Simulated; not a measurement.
## TeAs: do energies and stresses tell the same story?

The calculation used DFT r2SCAN, scalar-relativistic, plane waves, PAW.

Plane waves to 500 eV, a k mesh through Γ of 12×12×12 on the computed 2-atom cell and Gaussian smearing (0.10 eV); no spin polarisation.

Relaxed cell: Fm-3m, a = 5.904 Å, b = 5.904 Å, c = 5.904 Å, α = 90.00°, β = 90.00°, γ = 90.00°, 2 atoms in the primitive cell. Whether it is the stable form of this composition wasn't checked.

Energies at zero smearing and pressures from the stress tensor, at volumes with shape and atoms relaxed:
```json
{"V (Å³/atom)": "24.186", "E − E(first) (meV/atom)": "0.00", "P (GPa)": "4.83"}
{"V (Å³/atom)": "24.958", "E − E(first) (meV/atom)": "-16.90", "P (GPa)": "2.21"}
{"V (Å³/atom)": "25.729", "E − E(first) (meV/atom)": "-22.02", "P (GPa)": "-0.03"}
{"V (Å³/atom)": "26.501", "E − E(first) (meV/atom)": "-17.15", "P (GPa)": "-1.91"}
{"V (Å³/atom)": "27.273", "E − E(first) (meV/atom)": "-3.89", "P (GPa)": "-3.50"}
```

**Question.** Check P = −dE/dV between neighbouring volumes, and get the bulk modulus from the pressures alone.

**Answer.** With 1 eV/Å³ = 160.2 GPa:
| middle V (Å³/atom) | −ΔE/ΔV (GPa) | mean P (GPa) |
| --- | --- | --- |
| 24.572 | 3.509 | 3.517 |
| 25.343 | 1.062 | 1.089 |
| 26.115 | -1.012 | -0.971 |
| 26.887 | -2.752 | -2.706 |

The two differ by 0.05 GPa at most. The mean of two end pressures misses the average over a step by about ΔV² P″/12, up to 0.03 GPa here; with that taken off 0.03 GPa remains. The stress is the derivative of the free energy, not of the energy at zero smearing, and with free energies 0.00 GPa remains. Around V = 25.729 Å³/atom, the two neighbours give B = −V ΔP/ΔV = 25.729 × 4.12 / 1.544 = 68.7 GPa, against B0 = 68.9 GPa from the Birch–Murnaghan fit of the energies.

Cost: 6 runs of about 2.1 core-minutes in all, on Arm Neoverse V1 (shared hosts).